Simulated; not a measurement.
Input and command of a calculation (plane waves; scalar-relativistic PAW potentials unless the input names others):

```yaml
crystal:
  lattice:
    - [3.1597167015, 0.0, 0.0]
    - [-1.5798583508, 2.7363949323, 0.0]
    - [0.0, 0.0, 39.0914745296]
  atoms:
    - { symbol: S, position: [0.6666666667, 0.3333333333, 0.2174387152] }
    - { symbol: W, position: [0.3333333333, 0.6666666667, 0.2577545043] }
    - { symbol: S, position: [0.6666666667, 0.3333333333, 0.2980702933] }
    - { symbol: S, position: [0.6666666667, 0.3333333333, 0.6446405353] }
    - { symbol: W, position: [0.3333333333, 0.6666666667, 0.6839589256] }
    - { symbol: S, position: [0.6666666667, 0.3333333333, 0.7311311416] }
    - { symbol: C, position: [0.0, 0.0, 0.7381649805], spin: 2.0 }
basis:
  ecutwfc: 420
kpoints:
  mp_grid: { grid: [9, 9, 1], kspacing: 0.3 }
hamiltonian:
  xc: pbe
  dispersion: d3bj
scf:
  occupations: { method: gaussian, width: 0.05 }
  max_iter: 50
output:
  forces: true
  eigenvalues: true
magnetization:
  spin_polarized: true
efield:
  axis: 3
  dipole_correction: true
  ramp_width: 0.04
```

```bash
dft run input.yaml --threads 2 --pin off --max-ram 5120MiB --backend cpu --events-out ev --progress --plain --runs-dir out
```

**Question.** Will this input run?

**Answer.** The program refuses it, because of a mesh typed together with a spacing (kpoints.mp_grid.kspacing: not typed → 0.3). Without that key it is accepted.

Abridged log:
```
Error: invalid value for `kpoints.mp_grid.kspacing`: mutually exclusive with `grid` — set one or the other
```